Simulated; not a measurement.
**Structures of AuCClO: which is lowest?**

Plane-wave DFT with scalar-relativistic PAW potentials, cutoff 420 eV, Γ-centred meshes chosen by cell and gap, Gaussian smearing with energies taken to zero width. Every cell was relaxed (cell and atoms) in a run of its own, within the symmetry of its start. Functional: PBEsol.

Relaxed structures (starts from databases or built by putting these elements on another compound's sites):
A. P3m1, 4 atoms in the computed cell, a = 3.399 Å, c = 7.289 Å; sites (symmetry × multiplicity) C 3m. × 1, Au 3m. × 1, Cl 3m. × 1, O 3m. × 1; start: built
B. Cmcm, 8 atoms in the computed cell, a = 4.264 Å, b = 17.664 Å, c = 4.968 Å; sites (symmetry × multiplicity) C m2m × 4, Au m2m × 4, Cl m2m × 4, O m2m × 4; start: database

Rank them by energy. Could pressure change the order?

```csv
structure,group,E − E(lowest) (meV/atom),V (Å³/atom),gap on mesh (eV)
B,Cmcm,0.0,23.38,2.35
A,P3m1,243,18.24,0.20
```

B is lowest, 243 meV/atom under A. A is denser by 5.15 Å³/atom, so pressure favours it: ΔE/ΔV, with ΔE in eV and 1 eV/Å³ = 160.2 GPa, gives about 8 GPa for equal enthalpy if both cells were rigid, a rough figure since the two compress differently. Without a dispersion term the weakly bound lowest cell is too large, so ΔV and this pressure are artefacts in part: a slight pressure closes the gap between layers first. Other structures may lie lower than all of these, and vibrations aren't counted.

Spin-orbit coupling is left out, which matters for the bands of heavy elements. Each cell of AuCClO holds layers, and where no dispersion correction was added their binding is poorly described.

Of two timed runs behind this (PBEsol cell relaxation; inputs of 4 to 8 atoms), the shorter needed 2.3 min of wall time and the longer 2.6 min, on 1 to 2 threads of Arm Neoverse V1 or Arm Neoverse V2. Launch command of the longer: `dft run input.yaml --threads 1 --pin off --max-ram 2560MiB --backend cpu --events-out ev --progress --plain --runs-dir out`. The hosts were shared with other jobs. The program was a development build.
